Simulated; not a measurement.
**Infrared modes and screening in BaCO3 (R3m)**

Perturbation theory with PBEsol in a plane-wave code on the PBEsol cell, ground state and force constants on a 6×6×6 mesh. No spin polarisation and no zero-point or thermal motion.

It is trigonal, R3m (No. 160); a = 5.301 Å, c = 9.070 Å in the conventional setting, 14.72 Å³ an atom. Ba has 9 O at 2.71–2.83 Å; C has 3 O at 1.29 Å; O has 1 C at 1.29 Å and 3 Ba at 2.71–2.83 Å.

```cif
data_structure
_symmetry_space_group_name_H-M 'R3m:H'
_symmetry_Int_Tables_number 160
_cell_length_a 5.3011
_cell_length_b 5.3011
_cell_length_c 9.0697
_cell_angle_alpha 90.000
_cell_angle_beta 90.000
_cell_angle_gamma 120.000
_cell_volume 220.73
loop_
_atom_site_label
_atom_site_type_symbol
_atom_site_symmetry_multiplicity
_atom_site_Wyckoff_symbol
_atom_site_fract_x
_atom_site_fract_y
_atom_site_fract_z
_atom_site_occupancy
Ba1 Ba 3 a 0.33333 0.66667 0.69123 1
C1 C 3 a 0.33333 0.66667 0.13468 1
O1 O 9 b 0.05190 0.52595 0.13181 1
```

Optical modes without the longitudinal term:
```tsv
ω (cm⁻¹)	degeneracy	IR intensity, summed over the level ((D/Å)²/amu)
152	1	3.42
156	2	8.05
159	1	0.00
195	2	2.26
672	2	1.20
836	1	0.85
1063	1	0.08
1401	2	68.04
```

The zone-centre optical frequencies run from 152 to 1401 cm⁻¹, none imaginary (the rest of the zone wasn't tested). With the long-range field the highest mode reaches 1510 cm⁻¹. Of the real levels 7 are infrared active, the strongest at 1401 cm⁻¹.

The clamped-ion dielectric constant comes out as 3.21 along x and y, 2.51 along z. With the ions relaxed, ε⁰ is 9.4 along x and y, 6.8 along z. Born charges, averaged over directions: Ba +2.73, C +2.16, O -1.63 e.

For comparison, on the r2SCAN cell the mean ε∞ is 2.78 with r2SCAN (ground state on 6×6×6; least gap 5.20 eV), 2.91 with PBE (ground state on 6×6×6; least gap 4.64 eV).

Spin-orbit coupling is left out.

Cost: 8 timed runs behind this took 3.3 to 52 s of wall time each (median 21 s), on 4 threads of Arm Neoverse V1. Among them: PBE band structure (5 atoms), 3.3 s; r2SCAN single point (5 atoms), 4.5 s; PBEsol relaxation (5 atoms), 16 s; PBE relaxation (5 atoms), 23 s; r2SCAN relaxation (5 atoms), 26 s; PBEsol phonon run, 52 s. Launch command: `dft run input.yaml --threads 4 --pin off --max-ram 5529MiB --backend cpu --events-out ev --progress --plain --runs-dir out`. The times give a sense of scale, and aren't a controlled comparison. The hosts were shared with other jobs. The program was a development build.
